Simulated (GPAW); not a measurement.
# SbAs (R-3m) in GPAW: convergence with smearing function

Aim: find how far smearing function must go before the results for SbAs settle, at r2SCAN. This setting moves, with any that are tied to it; all else stays.

Program: GPAW 26.7.0. These are calculated values, not measurements. Logs are shortened: lines on timing, memory, paths and dates and some standing lists are left out, and cuts for length are marked. The log counts tension as positive stress, the text compression.

## 1. Starting point

It takes space group R-3m (No. 166, trigonal). Conventional cell: a = 4.025 Å, b = 4.025 Å, c = 10.837 Å, α = 90.00°, β = 90.00°, γ = 120.00°. Sb (site symmetry -3m) has 6 As at 2.94 Å as nearest neighbours. Around As (site symmetry -3m) lie 6 Sb at 2.94 Å.

Measurements of this composition are mostly on another form, of space group No. 160.

## 2. With smearing function fermi-dirac

File run.py:

```python
from ase.dft.bandgap import bandgap
from ase.io import read, write
from ase.units import GPa
from gpaw import GPAW, PW

atoms = read('POSCAR')

calc = GPAW(mode=PW(600),
            xc='MGGA_X_R2SCAN+MGGA_C_R2SCAN',
            kpts={'size': (6, 6, 6), 'gamma': True},
            occupations={'name': 'fermi-dirac', 'width': 0.1},
            nbands=19,
            convergence={'density': 1e-05, 'energy': 1e-05},
            maxiter=100,
            txt='gpaw.txt')
atoms.calc = calc
energy = atoms.get_potential_energy()
forces = atoms.get_forces()
stress = atoms.get_stress()
calc.write('gs.gpw')
write('result.traj', atoms)
print(f'Energy: {energy:.6f} eV')
print('Forces (eV/A):')
print(forces.round(4))
print('Stress (GPa):', (stress / GPa).round(3))
print('Fermi level:', round(calc.get_fermi_level(), 4), 'eV')
print(f'Gap: {bandgap(calc)[0]:.4f} eV, direct: {bandgap(calc, direct=True)[0]:.4f} eV')
```

File POSCAR:

```
SbAs
1.0
    2.0127500000      1.1620617543      3.6123333333
   -2.0127500000      1.1620617543      3.6123333333
    0.0000000000     -2.3241235086      3.6123333333
Sb As
1 1
Direct
    0.5000000000      0.5000000000      0.5000000000
    0.0000000000      0.0000000000      0.0000000000
```

Potentials or basis: GPAW PAW data sets (gpaw-data 1.2.1), pw.

Command:

```sh
> OMP_NUM_THREADS=1 python run.py
```

gpaw.txt:

```text
__  _  _
 | _ |_)|_||  |
 |__||  | ||/\| - 26.7.0

Input parameters:
  mode=PW(ecut=600.0),
  convergence={'density': 1e-05, 'energy': 1e-05},
  kpts=MonkhorstPack(size=(6, 6, 6), gamma=True),
  maxiter=100,
  nbands=19,
  occupations=Occupations(name='fermi-dirac', width=0.1),
  xc=XC(name='MGGA_X_R2SCAN+MGGA_C_R2SCAN')

Diagonalizing LCAO Hamiltonian
Converting LCAO to pw mode

       Sb

       As

Atoms  # Å, Bohr magnetons
|   | symbol |        x |        y |        z |    initial magnetic moments |
|---|--------|----------|----------|----------|-----------------------------|
| 0 |     Sb | 0.000000 | 0.000000 | 5.418500 | ( 0.0000,  0.0000,  0.0000) |
| 1 |     As | 0.000000 | 0.000000 | 0.000000 | ( 0.0000,  0.0000,  0.0000) |

Unit cell  # Å
| periodic |         x |         y |        z |  lengths |    angles |
|----------|-----------|-----------|----------|----------|-----------|
|      yes |  2.012750 |  1.162062 | 3.612333 | 4.295405 | 55.884600 |
|      yes | -2.012750 |  1.162062 | 3.612333 | 4.295405 | 55.884600 |
|      yes |  0.000000 | -2.324124 | 3.612333 | 4.295405 | 55.884600 |

Number of symmetries: 12
Symmetry operations  # r_c * U_cc + t_c -> r_c
|    | kind |            matrix            |
|----|------|------------------------------|
|  0 |  E   |  1, 0, 0,  0, 1, 0,  0, 0, 1 |
|  1 |  σ   |  1, 0, 0,  0, 0, 1,  0, 1, 0 |
|  2 |  σ   |  0, 1, 0,  1, 0, 0,  0, 0, 1 |
|  3 |  C3  |  0, 1, 0,  0, 0, 1,  1, 0, 0 |
|  4 |  C3  |  0, 0, 1,  1, 0, 0,  0, 1, 0 |
|  5 |  σ   |  0, 0, 1,  0, 1, 0,  1, 0, 0 |
|  6 |  C2  |  0, 0,-1,  0,-1, 0, -1, 0, 0 |
|  7 |  S6  |  0, 0,-1, -1, 0, 0,  0,-1, 0 |
|  8 |  S6  |  0,-1, 0,  0, 0,-1, -1, 0, 0 |
|  9 |  C2  |  0,-1, 0, -1, 0, 0,  0, 0,-1 |
| 10 |  C2  | -1, 0, 0,  0, 0,-1,  0,-1, 0 |
| 11 |  i   | -1, 0, 0,  0,-1, 0,  0, 0,-1 |

BZ-sampling:
  Number of BZ points: 216
  Number of IBZ points: 32

  Monkhorst-Pack size: [6, 6, 6]
  Monkhorst-Pack shift: [0.08333333333333333, 0.08333333333333333, 0.08333333333333333]

K-points  # in reciprocal-cell coordinates
|     |                                coordinates |     weight |
|-----|--------------------------------------------|------------|
|   0 | (  0.00000000,   0.00000000,   0.00000000) | 0.00462963 |
|   1 | (  0.16666667,   0.00000000,  -0.16666667) | 0.02777778 |
|   2 | (  0.16666667,   0.00000000,   0.00000000) | 0.02777778 |
|   3 | (  0.16666667,   0.16666667,  -0.16666667) | 0.02777778 |
|   4 | (  0.16666667,   0.16666667,   0.00000000) | 0.02777778 |
|   5 | (  0.16666667,   0.16666667,   0.16666667) | 0.00925926 |
|   6 | (  0.33333333,  -0.16666667,  -0.16666667) | 0.02777778 |
|   7 | (  0.33333333,   0.00000000,  -0.33333333) | 0.02777778 |
|   8 | (  0.33333333,   0.00000000,  -0.16666667) | 0.05555556 |
|   9 | (  0.33333333,   0.00000000,   0.00000000) | 0.02777778 |
| ... |                                            |            |
|  31 | (  0.50000000,   0.50000000,   0.50000000) | 0.00462963 |

Plane wave coefficients: 1714
Cutoff: 600.0 eV

Spin-components: 1 (collinear spins)
Bands:           19
Projectors:      11
Spin-degeneracy: 2
Datatype:        complex128

Parallelization:
  kpt:    1
  domain: 1
  band:   1

Density:
  Valence electrons: 20.0
  Components: 1
  Grid points: [25 25 25]
  Charge: 0.0  # |e|

Potential:
  Grid points: [25 25 25]

species:
  Sb:
    name:    Antimony
    Z:       51.0
    valence: 15
    core:    36
    charge:  0.0  # [|e|]
    compensation charges:
      type: gauss
      rc: 0.36  # [Å]
      lmax: 2
    cutoffs:
      filter: 2.23  # [Å]
      core: 2.23  # [Å]
    projectors
    | kind |    occ | energy [eV] | rcut [Å] |
    |------|--------|-------------|----------|
    |   5s |  2.000 |     -12.815 |    1.154 |
    |   5p |  3.000 |      -4.830 |    1.233 |
    |   4d | 10.000 |     -33.514 |    1.196 |
    |    s |        |      14.396 |    1.154 |
    |    p |        |      22.381 |    1.233 |
    |    d |        |      -6.303 |    1.196 |

    Using partial waves for Sb as LCAO basis

  As:
    name:    Arsenic
    Z:       33.0
    valence: 5
    core:    28
    charge:  0.0  # [|e|]
    compensation charges:
      type: gauss
      rc: 0.33  # [Å]
      lmax: 2
    cutoffs:
      filter: 1.87  # [Å]
      core: 2.96  # [Å]
    projectors
    | kind |    occ | energy [eV] | rcut [Å] |
    |------|--------|-------------|----------|
    |   4s |  2.000 |     -14.487 |    1.058 |
    |   4p |  3.000 |      -5.196 |    1.058 |
    |    s |        |      12.725 |    1.058 |
    |    p |        |      22.016 |    1.058 |
    |    d |        |       0.000 |    1.058 |

    Using partial waves for As as LCAO basis

Reference energy: -237784.531848  # eV

eigensolver:
  PPCG
  Converge bands: occupied
  niter=2

density mixing:
  MSR1-Mixer
  Pratt-step length: 0.05
  Maximum mixing coefficient: 0.75
  Old densities: 10
  SVD Regularization: 0.005
  Good broyden scale: 1.0
  Trust region scale: 1.0
  Backstep threshold: 4.0
  History deletion threshold: 6.0
  Fourier metric: weight=20.0, sigma=0.015

occupation numbers:
  Fermi-Dirac:
    width: 0.1000  # eV

poisson solver:
  ecut: 4800.0  # eV

xc functional:
  name: MGGA_X_R2SCAN+MGGA_C_R2SCAN with 2 nearest neighbor stencil

convergence criteria:
[... 6 lines left out ...]
|iter     | |      energy | eigst |  dens |
|---------|-|-------------|-------|-------|
|iter:   1| |  -34.840012 | +0.20 |       |
|iter:   2| |  -32.280427 | -1.05 | -1.39 |
|iter:   3| |  -32.258276 | -1.90 | -1.41 |
|iter:   4| |  -32.260798 | -2.91 | -1.91 |
|iter:   5| |  -32.263540 | -3.66 | -2.12 |
|iter:   6| |  -32.264701 | -3.66 | -2.53 |
|iter:   7| |  -32.264771 | -4.81 | -3.29 |
|iter:   8| |  -32.264787c| -5.28 | -3.76 |
|iter:   9| |  -32.264786c| -7.14 | -4.67 |
|iter:  10| |  -32.264786c| -7.90c| -5.41c|

Converged in 10 steps
Energy contributions relative to reference atoms: (reference = -237784.531848)

Energy contributions:
  Kinetic:           5.140379
  Coulomb:          -5.507205
  Zero:             -0.101540
  External:          0.000000
  Xc:              -31.779571
  Entropy:          -0.033696
  Spinorbit:         0.000000
  ----------------------------
  Free energy:     -32.281635
  Extrapolated:    -32.264786

dipole moment: (-0.000000, -0.000000, -35.942331)  # |e|*Ang

Fermi level: 6.814
Eigenvalues  # (at kpt = [0.000, 0.000, 0.000])
| band index |      eig [eV] | occ [0-2] |
|------------|---------------|-----------|
|          0 |       -23.419 |     2.000 |
|        ... |               |           |
|          2 |       -23.416 |     2.000 |
|          3 |       -23.411 |     2.000 |
|          4 |       -23.411 |     2.000 |
|          5 |        -7.247 |     2.000 |
|          6 |         1.593 |     2.000 |
|          7 |         4.053 |     2.000 |
[... 9 lines left out ...]
|         17 |        15.003 |     0.000 |
|         18 |        15.597 |     0.000 |

No gap
No difference between direct/indirect transitions

Forces  # eV/Ang
|       x |       y |       z |
|---------|---------|---------|
| 0.00000 | 0.00000 | 0.00000 |  # Sb   0
| 0.00000 | 0.00000 | 0.00000 |  # As   1

Stress tensor  # eV/Ang^3
|        x |         y |         z |
|----------|-----------|-----------|
| 0.008048 |  0.000000 |  0.000000 |
| 0.000000 |  0.008048 | -0.000000 |
| 0.000000 | -0.000000 |  0.033789 |

# Writing to gs.gpw (mode='')
```

Run time: 18 s. Hardware: 1 thread of AMD EPYC 9R45 (Zen 5), shared host; peak memory 0.3 GiB.

Results:

```yaml
Free_energy: -32.2816 eV
Pressure: -2.7 GPa
Band_gap_on_the_k_mesh: none (metal or under the smearing width)
```

## 3. With smearing function gaussian

run.py: that of step 2 with these lines changed.

```diff
@@ -10,3 +10,3 @@
             kpts={'size': (6, 6, 6), 'gamma': True},
-            occupations={'name': 'fermi-dirac', 'width': 0.1},
+            occupations={'name': 'methfessel-paxton', 'order': 0, 'width': 0.1},
             nbands=19,
```

POSCAR is that of step 2.

Potentials or basis: GPAW PAW data sets (gpaw-data 1.2.1), pw.

Command:

```sh
> OMP_NUM_THREADS=1 python run.py
```

Wall time 17 s (1 thread of AMD EPYC 9R45 (Zen 5), shared host); peak memory 0.3 GiB.

It converged, with:

- Free energy: -32.2672 eV
- Pressure: -2.6 GPa
- Band gap on the k mesh: none (metal or under the smearing width)

## 4. With smearing function marzari-vanderbilt

run.py: that of step 3 with these lines changed.

```diff
@@ -10,3 +10,3 @@
             kpts={'size': (6, 6, 6), 'gamma': True},
-            occupations={'name': 'methfessel-paxton', 'order': 0, 'width': 0.1},
+            occupations={'name': 'marzari-vanderbilt', 'width': 0.1},
             nbands=19,
```

POSCAR is that of step 3.

Command:

```sh
> OMP_NUM_THREADS=1 python run.py
```

It took 18 s on 1 thread of AMD EPYC 9R45 (Zen 5), shared host; peak memory 0.3 GiB.

It converged, with:

- Free energy: -32.2649 eV
- Pressure: -2.6 GPa
- Band gap on the k mesh: none (metal or under the smearing width)

## 5. With smearing function methfessel-paxton

run.py: that of step 4 with these lines changed.

```diff
@@ -10,3 +10,3 @@
             kpts={'size': (6, 6, 6), 'gamma': True},
-            occupations={'name': 'marzari-vanderbilt', 'width': 0.1},
+            occupations={'name': 'methfessel-paxton', 'width': 0.1, 'order': 1},
             nbands=19,
```

POSCAR is that of step 4.

Command:

```sh
> OMP_NUM_THREADS=1 python run.py
```

Run time: 18 s. Hardware: 1 thread of AMD EPYC 9R45 (Zen 5), shared host; peak memory 0.3 GiB.

The run converged. Its results:

```
Free energy            : -32.2644 eV
Pressure               : -2.6 GPa
Band gap on the k mesh : none (metal or under the smearing width)
```

## 6. With smearing function tetrahedron-method

run.py: that of step 5 with these lines changed.

```diff
@@ -10,3 +10,3 @@
             kpts={'size': (6, 6, 6), 'gamma': True},
-            occupations={'name': 'methfessel-paxton', 'width': 0.1, 'order': 1},
+            occupations={'name': 'tetrahedron-method'},
             nbands=19,
```

POSCAR is that of step 5.

Potentials or basis: GPAW PAW data sets (gpaw-data 1.2.1), pw.

Command:

```sh
> OMP_NUM_THREADS=1 python run.py
```

Run time: 18 s. Hardware: 1 thread of AMD EPYC 9R45 (Zen 5), shared host; peak memory 0.3 GiB.

Results (log left out):

```
Free energy            : -32.2221 eV
Pressure               : -1.9 GPa
Band gap on the k mesh : none (metal or under the smearing width)
```

## 7. With smearing function improved-tetrahedron-method

run.py: that of step 6 with these lines changed.

```diff
@@ -10,3 +10,3 @@
             kpts={'size': (6, 6, 6), 'gamma': True},
-            occupations={'name': 'tetrahedron-method'},
+            occupations={'name': 'improved-tetrahedron-method'},
             nbands=19,
```

POSCAR is that of step 6.

Command:

```sh
> OMP_NUM_THREADS=1 python run.py
```

Wall time 18 s (1 thread of AMD EPYC 9R45 (Zen 5), shared host); peak memory 0.3 GiB.

It converged, with:

* Free energy: -32.2494 eV
* Pressure: -2.0 GPa
* Band gap on the k mesh: none (metal or under the smearing width)

## 8. With smearing function fixed

run.py: that of step 7 with these lines changed.

```diff
@@ -10,3 +10,3 @@
             kpts={'size': (6, 6, 6), 'gamma': True},
-            occupations={'name': 'improved-tetrahedron-method'},
+            occupations={'width': 0.0},
             nbands=19,
```

POSCAR is that of step 7.

Command:

```sh
> OMP_NUM_THREADS=1 python run.py
```

Run time: 18 s. Hardware: 1 thread of AMD EPYC 9R45 (Zen 5), shared host; peak memory 0.3 GiB.

The run converged. Its results:

```yaml
Free_energy: -32.2644 eV
Pressure: -2.6 GPa
Band_gap_on_the_k_mesh: none (metal or under the smearing width)
```

## 9. The series at a glance

| smearing function | energy less the tightest run, at zero smearing (meV/atom) | pressure (GPa) | SCF cycles | CPU time (s) | peak memory (GiB) |
| --- | --- | --- | --- | --- | --- |
| fermi-dirac | -0.21 | -2.66 | 10 | 18 | 0.3 |
| gaussian | -0.06 | -2.65 | 10 | 17 | 0.3 |
| marzari-vanderbilt | -0.25 | -2.62 | 10 | 18 | 0.3 |
| methfessel-paxton | 0.09 | -2.61 | 10 | 18 | 0.3 |
| tetrahedron-method | 21.15 | -1.93 | 10 | 18 | 0.3 |
| improved-tetrahedron-method | 7.47 | -2.04 | 10 | 18 | 0.3 |
| fixed | 0.00 | -2.58 | 10 | 18 | 0.3 |

Not settled before the last step: the energy (to 1 meV/atom), the pressure (to 0.1 GPa). Narrower smearing needs a denser k mesh, so at a fixed mesh the narrowest width isn't the most accurate. The tightest run that finished is the yardstick and may itself not be fully converged.

Caveats: the PAW data sets were made with another functional, which shifts forces and pressure a little.
